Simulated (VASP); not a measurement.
A run of VASP 6.6.1 is set up as follows.

File INCAR:

```
SYSTEM = TaSe2
AGGAC    = 1.0          
AGGAX    = 1.0          
ALDAC    = 0.0          
ALDAX    = 1.0          
ALGO     = Normal         ! electronic algorithm
EDIFF    = 1E-7           ! SCF threshold, eV
EDIFFG   = -0.02          ! ionic threshold
ENCUT    = 600            ! plane-wave cutoff, eV
GGA      = B5             ! functional
IBRION   = 2              ! ionic algorithm
ISIF     = 3              ! what is computed and relaxed
ISMEAR   = -1             ! smearing method
IVDW     = 13             ! dispersion correction
LASPH    = .True.         ! aspherical terms in the spheres
LCHARG   = .False.        ! write CHGCAR
LREAL    = .False.        ! projectors in reciprocal space
LWAVE    = .False.        ! write WAVECAR
NELM     = 100            ! most SCF steps
NSW      = 60             ! ionic steps
PREC     = Accurate       ! precision mode
SIGMA    = 0.05           ! smearing width, eV
VDW_A1   = 0.44488865   
VDW_A2   = 4.0933009    
VDW_S6   = 1.0          
VDW_S8   = 2.34076671
```

Contents of KPOINTS:

```
k-points
0
Gamma
  9 9 4
  0 0 0
```

POSCAR

```
TaSe2
1.0
    3.5098476785      0.0000000000      0.0000000000
   -1.7549238393      3.0396172530      0.0000000000
    0.0000000000      0.0000000000      6.5995988500
Ta Se
1 2
Direct
    0.0000000000      0.0000000000      0.0000000000
    0.3333333333      0.6666666667      0.2466072700
    0.6666666667      0.3333333333      0.7533927300
```

Potentials or basis: VASP PAW PBE potentials, release 64 (Ta_pv, Se).

Run with:

```bash
$ cat potpaw_PBE.64/Ta_pv/POTCAR potpaw_PBE.64/Se/POTCAR > POTCAR
$ mpirun -np 1 vasp_std > vasp.out
```

Question: What does it give for the space group after relaxing (to 0.05 Å)?

Answer: P-3m1 (No. 164).

Question: What does it give for the relaxed cell?

Answer: a = 3.528 Å, b = 3.528 Å, c = 6.193 Å, α = 90.00°, β = 90.00°, γ = 120.00°.

Question: Estimate the band gap on the k mesh.

Answer: None (metal or under the smearing width).

Question: What does it give for the relaxed volume?

Answer: 22.25 Å³/atom.

Forces in eV/Å, atoms in the order of the input:
```
Ta   0.000  0.000  0.000
Se   0.000  0.000 -0.010
Se   0.000  0.000  0.010
```

Caveat: the PAW data sets were made with another functional, which shifts forces and pressure a little. The run has no spin-orbit coupling, so splittings on Ta are missing.

Timing: the BLYP+D4 cell relaxation behind this (3 atoms in its input) took 4.6 min of wall time on one MPI rank of Intel Xeon 6975P-C (Granite Rapids). The host was shared with other jobs.
